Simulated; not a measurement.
SrCo2P2:

```
Sr Co P
1.0
    -1.89700    1.89700    5.80500
     1.89700   -1.89700    5.80500
     1.89700    1.89700   -5.80500
Sr Co P
1 2 2
Direct
  0.00000 0.00000 0.00000
  0.25000 0.75000 0.50000
  0.75000 0.25000 0.50000
  0.64750 0.64750 0.00000
  0.35250 0.35250 0.00000
```

| Property | Result |
| --- | --- |
| Program | unnamed code |
| Task | relaxation of cell and atoms |
| Functional | RPBE |
| Potentials or basis | built-in PAW |
| Cutoff | 420 eV (not typed: the program's choice for these potentials) |
| k mesh | 10 × 10 × 10 |
| Occupations | fermi-dirac, width 0.05 eV |
| Spin | collinear spin, ferromagnetic start |
| Starting moments | [0.0, 2.0, 2.0, 0.0, 0.0] μB |

At the start: volume 16.71 Å³/atom.

**Question.** Where does the relaxation end?

**Answer.** It ends after 8 steps and the volume is 17.16 Å³/atom (+2.7 %); space group I4/mmm (No. 139, to 0.05 Å); moment 0.88 μB per cell.

The path:
| step | energy change (eV) | largest force (eV/Å) | volume (Å³) |
| --- | --- | --- | --- |
| 1 | 0.0000 | 0.4964 | 83.56 |
| 2 | -0.0261 | 0.0107 | 86.98 |
| 3 | -0.0317 | 0.0536 | 85.93 |
| 4 | -0.0325 | 0.0145 | 85.72 |
| 5 | -0.0325 | 0.0016 | 85.74 |
| 6 | -0.0333 | 0.0013 | 85.74 |
| 7 | -0.0333 | 0.0002 | 85.78 |
| 8 | -0.0333 | 0.0002 | 85.78 |

Final structure:
```cif
data_structure
_symmetry_space_group_name_H-M 'P 1'
_symmetry_Int_Tables_number 1
_cell_length_a 6.4527
_cell_length_b 6.4527
_cell_length_c 6.4527
_cell_angle_alpha 145.502
_cell_angle_beta 145.502
_cell_angle_gamma 49.587
_cell_volume 85.78
loop_
_atom_site_label
_atom_site_type_symbol
_atom_site_fract_x
_atom_site_fract_y
_atom_site_fract_z
_atom_site_occupancy
Sr1 Sr 0.00000 0.00000 0.00000 1
Co1 Co 0.25000 0.75000 0.50000 1
Co2 Co 0.75000 0.25000 0.50000 1
P1 P 0.65236 0.65236 0.00000 1
P2 P 0.34764 0.34764 0.00000 1
```

Caveat: the plane-wave basis is chosen anew once the cell has moved, so the energies of steps on either side of that aren't comparable; the PAW data sets come from PBE, with cores solved anew for the run's functional, which leaves a small shift of forces and pressure.

Timing: the RPBE cell relaxation behind this (5 atoms in its input) took 85 s of wall time on 2 threads of Intel Xeon 6975P-C (Granite Rapids), with a peak memory of 0.76 GiB. Command: `dft run input.yaml --threads 2 --pin off --max-ram 5632MiB --backend cpu --events-out ev --progress --plain --runs-dir out`. The host was shared, and the program was a development build.
